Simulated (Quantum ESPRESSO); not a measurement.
Crystal: ZrS.

```
Zr S
1.0
     0.00000    2.62500    2.62500
     2.62500    0.00000    2.62500
     2.62500    2.62500    0.00000
Zr S
1 1
Cartesian
  0.0001 -0.0236 0.0543
  2.5906 2.6158 2.6113
```

The cell isn't the ideal one: atoms moved at random, drawn with an rms of 0.05 Å.

Below is the output of Quantum ESPRESSO 7.5 for this cell. Logs are shortened: lines on timing, memory, paths and dates and some standing lists are left out, and cuts for length are marked.

```text
This program is part of the open-source Quantum ESPRESSO suite
     for quantum simulation of materials; please cite
[... 6 lines left out ...]
     --------------------
     sticks:   dense  smooth     PW     G-vecs:    dense   smooth      PW
     Sum        1495     745    235                38157    13539    2277

     Using Slab Decomposition

     bravais-lattice index     =            0
     lattice parameter (alat)  =       7.0153  a.u.
     unit-cell volume          =     244.1263 (a.u.)^3
     number of atoms/cell      =            2
     number of atomic types    =            2
     number of electrons       =        18.00
     number of Kohn-Sham states=           15
     kinetic-energy cutoff     =      55.0000  Ry
     charge density cutoff     =     440.0000  Ry
     scf convergence threshold =      4.0E-10
     mixing beta               =       0.5000
     number of iterations used =            8  plain     mixing
     Exchange-correlation=  SLA  PW   PBX  PBC
                           (   1   4   3   4   0   0   0)

     celldm(1)=   7.015250  celldm(2)=   0.000000  celldm(3)=   0.000000
     celldm(4)=   0.000000  celldm(5)=   0.000000  celldm(6)=   0.000000

     crystal axes: (cart. coord. in units of alat)
               a(1) = (   0.000000   0.707107   0.707107 )
               a(2) = (   0.707107   0.000000   0.707107 )
               a(3) = (   0.707107   0.707107   0.000000 )

     reciprocal axes: (cart. coord. in units 2 pi/alat)
               b(1) = ( -0.707107  0.707107  0.707107 )
               b(2) = (  0.707107 -0.707107  0.707107 )
               b(3) = (  0.707107  0.707107 -0.707107 )

     PseudoPot. # 1 for Zr read from file:
     Zr_pbe_v1.uspp.F.UPF
     Pseudo is Ultrasoft + core correction, Zval = 12.0
     Generated by new atomic code, or converted to UPF format
     Using radial grid of  887 points,  6 beta functions with:
                l(1) =   0
                l(2) =   0
                l(3) =   1
                l(4) =   1
                l(5) =   2
                l(6) =   2
     Q(r) pseudized with  6 coefficients,  rinner =    1.200   1.200   1.200
                                                       1.200   1.200

     PseudoPot. # 2 for S  read from file:
     s_pbe_v1.4.uspp.F.UPF
     Pseudo is Ultrasoft + core correction, Zval =  6.0
     Generated by new atomic code, or converted to UPF format
     Using radial grid of  907 points,  6 beta functions with:
                l(1) =   0
                l(2) =   0
                l(3) =   1
                l(4) =   1
                l(5) =   2
                l(6) =   2
     Q(r) pseudized with  8 coefficients,  rinner =    1.300   1.300   1.300
                                                       1.300   1.300

     atomic species   valence    mass     pseudopotential
     Zr               12.00    91.22400     Zr( 1.00)
     S                 6.00    32.06000     S ( 1.00)

     No symmetry found

   Cartesian axes

     site n.     atom                  positions (alat units)
         1        Zr     tau(   1) = (   0.0000177  -0.0063498   0.0146166  )
         2        S      tau(   2) = (   0.6978331   0.7046241   0.7034256  )

     number of k points=   365  Fermi-Dirac smearing, width (Ry)=  0.0037

     Number of k-points >= 100: set verbosity='high' to print them.

     Dense  grid:    38157 G-vectors     FFT dimensions: (  48,  48,  48)

     Smooth grid:    13539 G-vectors     FFT dimensions: (  36,  36,  36)

     Initial potential from superposition of free atoms

     starting charge      17.9978, renormalised to      18.0000

     negative rho (up, down):  6.093E-02 0.000E+00
     Starting wfcs are   17 randomized atomic wfcs

     Self-consistent Calculation

     iteration #  1     ecut=    55.00 Ry     beta= 0.50
     Davidson diagonalization with overlap
     ethr =  1.00E-02,  avg # of iterations =  4.3

     Threshold (ethr) on eigenvalues was too large:
     Diagonalizing with lowered threshold

     Davidson diagonalization with overlap
     ethr =  1.98E-04,  avg # of iterations =  4.0

     negative rho (up, down):  6.107E-02 0.000E+00

     total energy              =    -123.44258421 Ry
     estimated scf accuracy    <       0.04121892 Ry

     iteration #  2     ecut=    55.00 Ry     beta= 0.50
     Davidson diagonalization with overlap
     ethr =  2.29E-04,  avg # of iterations =  2.0
[... 60 lines left out ...]
     iteration #  9     ecut=    55.00 Ry     beta= 0.50
     Davidson diagonalization with overlap
     ethr =  3.59E-12,  avg # of iterations =  3.8

     negative rho (up, down):  6.126E-02 0.000E+00

     End of self-consistent calculation

     Number of k-points >= 100: set verbosity='high' to print the bands.

     the Fermi energy is    14.6476 ev

!    total energy              =    -123.45495666 Ry
     estimated scf accuracy    <          2.2E-10 Ry
     smearing contrib. (-TS)   =      -0.00087023 Ry
     internal energy E=F+TS    =    -123.45408643 Ry

     The total energy is F=E-TS. E is the sum of the following terms:
     one-electron contribution =     -13.62656393 Ry
     hartree contribution      =      15.56390106 Ry
     xc contribution           =     -26.41677819 Ry
     ewald contribution        =     -98.97464536 Ry

     convergence has been achieved in   9 iterations

     negative rho (up, down):  6.126E-02 0.000E+00

     Forces acting on atoms (cartesian axes, Ry/au):

     atom    1 type  1   force =    -0.00600080    0.00245269   -0.01243518
     atom    2 type  2   force =     0.00600080   -0.00245269    0.01243518

     Total force =     0.019832     Total SCF correction =     0.000002

     Computing stress (Cartesian axis) and pressure

     negative rho (up, down):  6.126E-02 0.000E+00
          total   stress  (Ry/bohr**3)                   (kbar)     P=      -14.20
  -0.00010946   0.00000179  -0.00000898          -16.10        0.26       -1.32
   0.00000179  -0.00012489   0.00000369            0.26      -18.37        0.54
  -0.00000898   0.00000369  -0.00005516           -1.32        0.54       -8.11

=------------------------------------------------------------------------------=
   JOB DONE.
=------------------------------------------------------------------------------=
```

Q: What input gives this log?

A: Single point with PBE, no spin polarisation. The files as run (others can give the same):

pw.in
```
&CONTROL
  calculation = 'scf'
  prefix = 'pwscf'
  outdir = './tmp'
  pseudo_dir = './pseudo'
  tprnfor = .true.
  tstress = .true.
  disk_io = 'nowf'
/
&SYSTEM
  ibrav = 0
  nat = 2
  ntyp = 2
  ecutwfc = 55
  ecutrho = 440
  nbnd = 15
  occupations = 'smearing'
  smearing = 'fd'
  degauss = 0.00367493
/
&ELECTRONS
  conv_thr = 4d-10
  electron_maxstep = 120
  mixing_beta = 0.5
/
ATOMIC_SPECIES
Zr    91.2240 Zr_pbe_v1.uspp.F.UPF
S     32.0600 s_pbe_v1.4.uspp.F.UPF
CELL_PARAMETERS angstrom
   0.0000000000    2.6250000000    2.6250000000
   2.6250000000    0.0000000000    2.6250000000
   2.6250000000    2.6250000000    0.0000000000
ATOMIC_POSITIONS crystal
Zr     0.0058330000    0.0148380000   -0.0148130000
S      0.5021990000    0.4925950000    0.4942900000
K_POINTS automatic
9 9 9 0 0 0
```

Potentials or basis: SSSP 1.3 efficiency PBE.
Run with:
```sh
$ OMP_NUM_THREADS=1 pw.x -in pw.in > pw.out
```

Time and hardware: a run of the PBE single point behind this (2 atoms in its input) needed 3.1 min (wall time) on one thread of Arm Neoverse V1. The host was shared with other jobs.
